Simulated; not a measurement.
**Cl under changes of volume**

One of the cells (29.048 Å³/atom); the others are scaled copies at fixed shape and fractional positions:

```
CELL_PARAMETERS angstrom
3.14500 -2.25000 0.00000
3.14500 2.25000 0.00000
0.00000 0.00000 8.21000
ATOMIC_POSITIONS crystal
Cl 0.37000 0.63000 0.40000
Cl 0.13000 0.87000 0.90000
Cl 0.63000 0.37000 0.60000
Cl 0.87000 0.13000 0.10000
```

- Program: an electronic-structure code
- Functional: r2SCAN
- Potentials or basis: all-electron LAPW, scalar-relativistic
- Cutoff: 282 eV (chosen from the basis error)
- Basis error allowed: 0.002 eV/atom
- k mesh: 7 × 7 × 4
- Occupations: fermi-dirac, width 0.05 eV
- Spin: no spin polarisation

```csv
volume (Å³/atom),energy over the lowest point (meV/atom),pressure (GPa),gap on the mesh (eV),largest force (eV/Å)
27.305,4.21,1.3,3.12,0.597
27.886,0.87,0.6,3.04,0.323
28.467,0.00,-0.1,2.95,0.094
29.048,1.36,-0.7,2.88,0.201
29.629,4.71,-1.2,2.80,0.416
30.210,?,?,?,?
30.791,16.50,-2.0,2.66,0.813
```

Problem. What does the run at 30.210 Å³/atom give?

Solution. Energy over the lowest point 9.82 meV/atom; pressure -1.6 GPa; gap on the mesh 2.73 eV; largest force 0.621 eV/Å.

Worked out: A Birch-Murnaghan fit of order 3 (a polynomial in V^(-2/3)) to the other rows has its minimum at 28.39 Å³/atom with B0 = V·E''(V) = 30 GPa and B' = 4.6 at fixed shape and positions, which overstates the stiffness. It gives 9.81 meV/atom at 30.210 Å³/atom, against the run's 9.82, and -dE/dV = -1.6 GPa, against -1.6. A straight line through the other rows of the gap, of slope -3.84 eV per unit of ln V, gives 2.73 eV, against the run's 2.73.

Energies are extrapolated to zero smearing.

Caveats: an odd mesh through Γ misses points on the zone boundary, where band edges often lie.

Timing: 7 timed runs behind this (r2SCAN single point; inputs of 4 atoms) took 20 s of wall time each, on 2 threads of Arm Neoverse V2. Launch command: `dft run input.yaml --threads 2 --pin off --max-ram 6144MiB --backend cpu --events-out ev --progress --plain --runs-dir out`. The hosts were shared, so the times are rough. The program was a development build.
